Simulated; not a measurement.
The system is BaP2Rh2.

```
CELL_PARAMETERS angstrom
-1.97503 1.97503 6.39543
1.97503 -1.97503 6.39543
1.97503 1.97503 -6.39543
ATOMIC_POSITIONS crystal
Ba 0.00000 0.00000 0.00000
Rh 0.25000 0.75000 0.50000
Rh 0.75000 0.25000 0.50000
P 0.34907 0.34907 0.00000
P 0.65093 0.65093 0.00000
```

The cell is a database's computed one.

```yaml
Program: an electronic-structure code
Task: relaxation of cell and atoms
Functional: BLYP
Dispersion: D4
Potentials_or_basis: built-in PAW
Cutoff: "420 eV (not typed: the program's choice for these potentials)"
k_mesh: 9 × 9 × 9
Occupations: fermi-dirac, width 0.05 eV
Spin: no spin polarisation
```

At the start: volume 19.96 Å³/atom.

**Question.** Where does the relaxation end?

**Answer.** It ends after 5 steps and the volume is 19.81 Å³/atom (-0.8 %); space group I4/mmm (No. 139, to 0.05 Å).

Step by step:
| step | energy change (eV) | largest force (eV/Å) | volume (Å³) |
| --- | --- | --- | --- |
| 1 | 0.0000 | 0.6598 | 99.79 |
| 2 | -0.0258 | 0.0361 | 97.76 |
| 3 | -0.0302 | 0.0198 | 98.96 |
| 4 | -0.0302 | 0.0026 | 99.04 |
| 5 | -0.0300 | 0.0026 | 99.04 |

Final structure:
```
CELL_PARAMETERS angstrom
-1.97588 1.97588 6.34180
1.97588 -1.97588 6.34180
1.97588 1.97588 -6.34180
ATOMIC_POSITIONS crystal
Ba 0.00000 0.00000 0.00000
Rh 0.25000 0.75000 0.50000
Rh 0.75000 0.25000 0.50000
P 0.35288 0.35288 0.00000
P 0.64712 0.64712 0.00000
```

Caveat: the plane-wave basis is chosen anew once the cell has moved, so the energies of steps on either side of that aren't comparable; the PAW data sets come from PBE, with cores solved anew for the run's functional, which leaves a small shift of forces and pressure.

Time and hardware: the BLYP+D4 cell relaxation behind this (5 atoms in its input) took 12 s on 2 threads of AMD EPYC 9R45 (Zen 5), with a peak memory of 0.59 GiB. Launch command: `dft run input.yaml --threads 2 --pin off --max-ram 5632MiB --backend cpu --events-out ev --progress --plain --runs-dir out`. The host was shared with other jobs. The program was a development build.
